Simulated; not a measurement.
# GdS: energy of spin spirals, part 2 of 2

Aim: the energy of flat spin spirals in GdS along Γ to X, by the generalised Bloch theorem, without spin-orbit coupling. Methods of the runs shown: PAW.

DFT PBE; a Materials Project cell.

## Step 6: Spiral at 0.5 of the way from Γ to X, PAW

Contents of input.yaml:

```yaml
crystal:
  lattice:
    - [0.0, 2.7955983963, 2.7955983963]
    - [2.7955983963, 0.0, 2.7955983963]
    - [2.7955983963, 2.7955983963, 0.0]
  atoms:
    - { symbol: Gd, position: [0.0, 0.0, 0.0], spin: 6.8, spin_axis: [1.0, 0.0, 0.0] }
    - { symbol: S, position: [0.5, 0.5, 0.5] }
magnetization:
  noncollinear: true
  spin_spiral: { q: [0.25, 0.0, 0.25] }
kpoints:
  mp_grid: { grid: [12, 12, 12], shift: [0.5, 0.0, 0.5] }
scf:
  occupations: { method: fermi_dirac, width: 0.05 }
hamiltonian:
  xc: pbe
  pseudopotentials: { kind: paw }
output:
  eigenvalues: false
```

Started as:

```bash
> dft run input.yaml --threads 2 --pin off --max-ram 5120MiB --backend cpu --events-out ev --progress --plain --runs-dir out
```

The log of the run (excerpt; [...] marks lines left out):

```text
settings of this run that can trade accuracy for cost: output.eigenvalues: false. Do not mix this run's numbers with those of runs without the same settings; the input reference describes each key
band count auto-derived: 38, from the close of a first SCF at 32 (N_el = 24.0; filled up to band 24; 32 by the electrons, moments and atoms)
[...]
Pseudopotentials: kind: paw
Pseudopotential: Gd, paw, valence charge 18, recommended cutoff 420 eV (normal)
Pseudopotential: S, paw, valence charge 6, recommended cutoff 420 eV (normal)
Functional definition: PBE
[...]
Crystal: 2 atoms, lattice volume = 43.697 Å³
Basis set: ecut = 420 eV, 869 PW (Γ)
Bands: 32, of which v1, the nominal top of the filled ones, is band 24 counted from 1 (23 counted from 0)
Symmetry: 8 space group operations
k-points: 159 of 1728
[...]
SCF iter   2: F=-10238.464495 eV  HF=-10238.464495 eV  |F-HF|=2.90e-9  |Δ(HF+E_count)|=   7.22e-8  Δρ=3.69e-6  dr2=5.90e-9  dr2_m=8.10e-10  ethr=1.65e-10  |M|=6.79e0 ∫|m|=6.95e0 μB  |m|>n=0.0e0 m-floor=0.0e0 τ_xc=3.0e-3 mc-row=0.0e0  ⟨swp⟩=5.2  Hψ=20637  notcnv=0
[...]
SCF converged after 17 iterations (15 of them on 32 bands)
Magnetization: |M| = 6.7855 μB,  M = (+6.7855, +0.0000, +0.0000) μB
Absolute magnetization: 6.9500 μB (∫|m|, with the PAW one-centre terms)
  site 0: m = (+6.7965, +0.0000, +0.0000) μB, |m| = 6.7965 μB  (R = 1.15 Å)
  site 1: m = (-0.0187, -0.0000, +0.0000) μB, |m| = 0.0187 μB  (R = 1.15 Å)
Free energy (F): -10238.464495 eV
[...]
E sigma→0 (E₀):  -10238.457399 eV
Entropy (-TS):   -0.014192 eV (-7.096 meV/atom)
Fermi energy:    13.666590 eV
[...]
settings of this run that can trade accuracy for cost: output.eigenvalues: false. Do not mix this run's numbers with those of runs without the same settings; the input reference describes each key
```

It took 74 s on 2 threads of Arm Neoverse V2, shared host; peak memory 0.71 GiB.

In short: moment of the cell in the turning frame 6.79 μB; moments (x, y, z) Gd1 (6.80, 0.00, 0.00) μB.

## Step 7: Spiral at 0.667 of the way from Γ to X, PAW

input.yaml: that of step 6 with these lines changed.

```diff
@@ -10,5 +10,5 @@
   noncollinear: true
-  spin_spiral: { q: [0.25, 0.0, 0.25] }
+  spin_spiral: { q: [0.3333333333, 0.0, 0.3333333333] }
 kpoints:
-  mp_grid: { grid: [12, 12, 12], shift: [0.5, 0.0, 0.5] }
+  mp_grid: { grid: [12, 12, 12] }
 scf:
```

Started as:

```bash
> dft run input.yaml --threads 2 --pin off --max-ram 5120MiB --backend cpu --events-out ev --progress --plain --runs-dir out
```

The log of the run (excerpt; [...] marks lines left out):

```text
settings of this run that can trade accuracy for cost: output.eigenvalues: false. Do not mix this run's numbers with those of runs without the same settings; the input reference describes each key
band count auto-derived: 38, from the close of a first SCF at 32 (N_el = 24.0; filled up to band 24; 32 by the electrons, moments and atoms)
[...]
[... 4 set-up lines as earlier in the session ...]
[...]
Crystal: 2 atoms, lattice volume = 43.697 Å³
Basis set: ecut = 420 eV, 869 PW (Γ)
Bands: 32, of which v1, the nominal top of the filled ones, is band 24 counted from 1 (23 counted from 0)
[... 1 set-up line as earlier in the session ...]
k-points: 163 of 1728
[...]
SCF iter   2: F=-10238.470901 eV  HF=-10238.470901 eV  |F-HF|=3.05e-9  |Δ(HF+E_count)|=   2.34e-7  Δρ=3.57e-6  dr2=6.08e-9  dr2_m=1.39e-10  ethr=1.47e-10  |M|=6.75e0 ∫|m|=6.98e0 μB  |m|>n=0.0e0 m-floor=0.0e0 τ_xc=3.6e-3 mc-row=0.0e0  ⟨swp⟩=4.7  Hψ=19444  notcnv=0
[...]
SCF converged after 17 iterations (15 of them on 32 bands)
Magnetization: |M| = 6.7471 μB,  M = (+6.7471, +0.0000, +0.0000) μB
Absolute magnetization: 6.9840 μB (∫|m|, with the PAW one-centre terms)
  site 0: m = (+6.8086, +0.0000, +0.0000) μB, |m| = 6.8086 μB  (R = 1.15 Å)
  site 1: m = (-0.0150, -0.0000, +0.0000) μB, |m| = 0.0150 μB  (R = 1.15 Å)
Free energy (F): -10238.470901 eV
[...]
E sigma→0 (E₀):  -10238.463935 eV
Entropy (-TS):   -0.013931 eV (-6.966 meV/atom)
Fermi energy:    13.670007 eV
[...]
settings of this run that can trade accuracy for cost: output.eigenvalues: false. Do not mix this run's numbers with those of runs without the same settings; the input reference describes each key
```

It took 79 s on 2 threads of Arm Neoverse V2, shared host; peak memory 0.73 GiB.

In short: moment of the cell in the turning frame 6.75 μB; moments (x, y, z) Gd1 (6.81, 0.00, 0.00) μB.

## Step 8: Spiral at 0.833 of the way from Γ to X, PAW

input.yaml: that of step 7 with these lines changed.

```diff
@@ -10,5 +10,5 @@
   noncollinear: true
-  spin_spiral: { q: [0.3333333333, 0.0, 0.3333333333] }
+  spin_spiral: { q: [0.4166666667, 0.0, 0.4166666667] }
 kpoints:
-  mp_grid: { grid: [12, 12, 12] }
+  mp_grid: { grid: [12, 12, 12], shift: [0.5, 0.0, 0.5] }
 scf:
```

Started as:

```bash
> dft run input.yaml --threads 2 --pin off --max-ram 5120MiB --backend cpu --events-out ev --progress --plain --runs-dir out
```

The log of the run (excerpt; [...] marks lines left out):

```text
settings of this run that can trade accuracy for cost: output.eigenvalues: false. Do not mix this run's numbers with those of runs without the same settings; the input reference describes each key
band count auto-derived: 38, from the close of a first SCF at 32 (N_el = 24.0; filled up to band 24; 32 by the electrons, moments and atoms)
[...]
[... 4 set-up lines as earlier in the session ...]
[...]
Crystal: 2 atoms, lattice volume = 43.697 Å³
Basis set: ecut = 420 eV, 869 PW (Γ)
Bands: 32, of which v1, the nominal top of the filled ones, is band 24 counted from 1 (23 counted from 0)
[... 1 set-up line as earlier in the session ...]
k-points: 159 of 1728
[...]
SCF iter   2: F=-10238.472474 eV  HF=-10238.472474 eV  |F-HF|=6.13e-9  |Δ(HF+E_count)|=   5.26e-7  Δρ=7.35e-6  dr2=3.82e-8  dr2_m=1.03e-9  ethr=2.10e-10  |M|=6.65e0 ∫|m|=6.97e0 μB  |m|>n=0.0e0 m-floor=0.0e0 τ_xc=2.7e-3 mc-row=0.0e0  ⟨swp⟩=5.0  Hψ=19636  notcnv=0
[...]
SCF converged after 20 iterations (18 of them on 32 bands)
Magnetization: |M| = 6.6492 μB,  M = (+6.6492, +0.0000, +0.0000) μB
Absolute magnetization: 6.9658 μB (∫|m|, with the PAW one-centre terms)
  site 0: m = (+6.8060, +0.0000, +0.0000) μB, |m| = 6.8060 μB  (R = 1.15 Å)
  site 1: m = (-0.0106, +0.0000, +0.0000) μB, |m| = 0.0106 μB  (R = 1.15 Å)
Free energy (F): -10238.472474 eV
[...]
E sigma→0 (E₀):  -10238.465661 eV
Entropy (-TS):   -0.013626 eV (-6.813 meV/atom)
Fermi energy:    13.647201 eV
[...]
settings of this run that can trade accuracy for cost: output.eigenvalues: false. Do not mix this run's numbers with those of runs without the same settings; the input reference describes each key
```

Wall time 91 s (2 threads of Arm Neoverse V2, shared host); peak memory 0.72 GiB.

Read from it: moment of the cell in the turning frame 6.65 μB; moments (x, y, z) Gd1 (6.81, 0.00, 0.00) μB.

## Step 9: Spiral at 1 of the way from Γ to X, PAW

input.yaml: that of step 8 with these lines changed.

```diff
@@ -10,5 +10,5 @@
   noncollinear: true
-  spin_spiral: { q: [0.4166666667, 0.0, 0.4166666667] }
+  spin_spiral: { q: [0.5, 0.0, 0.5] }
 kpoints:
-  mp_grid: { grid: [12, 12, 12], shift: [0.5, 0.0, 0.5] }
+  mp_grid: { grid: [12, 12, 12] }
 scf:
```

Started as:

```bash
> dft run input.yaml --threads 2 --pin off --max-ram 5120MiB --backend cpu --events-out ev --progress --plain --runs-dir out
```

The log of the run (excerpt; [...] marks lines left out):

```text
settings of this run that can trade accuracy for cost: output.eigenvalues: false. Do not mix this run's numbers with those of runs without the same settings; the input reference describes each key
band count auto-derived: 38, from the close of a first SCF at 32 (N_el = 24.0; filled up to band 24; 32 by the electrons, moments and atoms)
[...]
[... 4 set-up lines as earlier in the session ...]
[...]
Crystal: 2 atoms, lattice volume = 43.697 Å³
Basis set: ecut = 420 eV, 869 PW (Γ)
Bands: 32, of which v1, the nominal top of the filled ones, is band 24 counted from 1 (23 counted from 0)
[... 1 set-up line as earlier in the session ...]
k-points: 163 of 1728
[...]
SCF iter   2: F=-10238.470155 eV  HF=-10238.470155 eV  |F-HF|=1.46e-9  |Δ(HF+E_count)|=   1.54e-7  Δρ=3.67e-6  dr2=7.74e-9  dr2_m=6.06e-10  ethr=2.19e-10  |M|=6.52e0 ∫|m|=6.95e0 μB  |m|>n=0.0e0 m-floor=0.0e0 τ_xc=1.2e-3 mc-row=0.0e0  ⟨swp⟩=5.0  Hψ=20596  notcnv=0
[...]
SCF converged after 19 iterations (17 of them on 32 bands)
Magnetization: |M| = 6.5242 μB,  M = (+6.5242, +0.0000, +0.0000) μB
Absolute magnetization: 6.9478 μB (∫|m|, with the PAW one-centre terms)
  site 0: m = (+6.8022, +0.0000, +0.0000) μB, |m| = 6.8022 μB  (R = 1.15 Å)
  site 1: m = (-0.0084, +0.0000, +0.0000) μB, |m| = 0.0084 μB  (R = 1.15 Å)
Free energy (F): -10238.470155 eV
[...]
E sigma→0 (E₀):  -10238.463031 eV
Entropy (-TS):   -0.014248 eV (-7.124 meV/atom)
Fermi energy:    13.644425 eV
[...]
settings of this run that can trade accuracy for cost: output.eigenvalues: false. Do not mix this run's numbers with those of runs without the same settings; the input reference describes each key
```

It took 94 s on 2 threads of Arm Neoverse V2, shared host; peak memory 0.73 GiB.

Result: moment of the cell in the turning frame 6.52 μB; moments (x, y, z) Gd1 (6.80, 0.00, 0.00) μB.

## Step 10: Side by side

Free energies are per magnetic atom (1 in the cell), from each method's spiral at q = 0. Moments are those in the frame that turns with the spiral.

| run | method | energy from the method's reference (meV/magnetic atom) | total moment (μB) | largest site moment (μB) | cycles | time |
| --- | --- | --- | --- | --- | --- | --- |
| 0 of Γ–X, q = (0.000, 0.000, 0.000) | PAW | 0.0 | 6.80 | 6.77 | 21 | 39 s |
| 0.167 of Γ–X, q = (0.083, 0.000, 0.083) | PAW | -2.2 | 6.80 | 6.77 | 17 | 73 s |
| 0.333 of Γ–X, q = (0.167, 0.000, 0.167) | PAW | -4.1 | 6.80 | 6.78 | 17 | 81 s |
| 0.5 of Γ–X, q = (0.250, 0.000, 0.250) | PAW | -6.8 | 6.79 | 6.80 | 17 | 74 s |
| 0.667 of Γ–X, q = (0.333, 0.000, 0.333) | PAW | -13.2 | 6.75 | 6.81 | 17 | 79 s |
| 0.833 of Γ–X, q = (0.417, 0.000, 0.417) | PAW | -14.8 | 6.65 | 6.81 | 20 | 91 s |
| 1 of Γ–X, q = (0.500, 0.000, 0.500) | PAW | -12.4 | 6.52 | 6.80 | 19 | 94 s |

## Step 11: What came out

This closing draws on all 2 parts.

| quantity | value |
| --- | --- |
| lowest of the spirals run (PAW) | 0.833 of Γ–X, -14.8 meV |
| energy at 1 of Γ–X (PAW) | -12.4 meV |

By PAW a spiral at 0.833 of Γ–X lies 14.8 meV a magnetic atom under q = 0, so at this level and mesh the ferromagnet isn't the lowest state. No U acts on the open f shell, so these are results of the method and may differ from the real material's. The magnetic state is the one reached from the start moments in this cell; it needn't be the ground state. Spin-orbit coupling is left out, though the cell holds Gd; in elements this heavy it can shift bands and gaps by tenths of an eV. The k mesh (12×12×12) wasn't tested for convergence.
